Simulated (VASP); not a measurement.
# YSe under changes of volume

One of the cells (23.649 Å³/atom); the others are scaled copies at fixed shape and fractional positions:

```xyz
2
Lattice="0.0000 2.8704 2.8704 2.8704 0.0000 2.8704 2.8704 2.8704 0.0000" Properties=species:S:1:pos:R:3 pbc="T T T"
Y     2.8704    2.8704    2.8704
Se    0.0000    0.0000    0.0000
```

| Item | Value |
| --- | --- |
| Program | VASP 6.6.1 |
| Functional | PBE |
| Potentials or basis | VASP PAW PBE potentials, release 64 (Y_sv, Se) |
| Cutoff | 520 eV |
| k mesh | 8 × 8 × 8 |
| Occupations | fermi-dirac, width 0.05 eV |
| Spin | no spin polarisation |

```tsv
volume (Å³/atom)	energy over the lowest point (meV/atom)	pressure (GPa)
21.795	61.26	9.5
22.258	37.16	7.1
22.722	?	?
23.649	1.58	1.3
24.113	0.00	-0.2
24.577	2.73	-1.6
```

What does the run at 22.722 Å³/atom give?

Energy over the lowest point 19.60 meV/atom; pressure 5.0 GPa.

Worked out: A Birch-Murnaghan fit of order 3 (a polynomial in V^(-2/3)) to the other rows has its minimum at 24.04 Å³/atom with B0 = V·E''(V) = 78 GPa and B' = 4.5. It gives 19.58 meV/atom at 22.722 Å³/atom, against the run's 19.60, and -dE/dV = 5.0 GPa, against 5.0.

Energies are extrapolated to zero smearing.

Timing: 6 timed runs behind this (PBE equation of state; inputs of 2 atoms) took 28 to 40 s of wall time each (median 36 s), on one MPI rank of AMD EPYC 7R13 (Zen 3). Launch command: `mpirun -np 1 vasp_std > vasp.out`. The hosts were shared with other jobs.
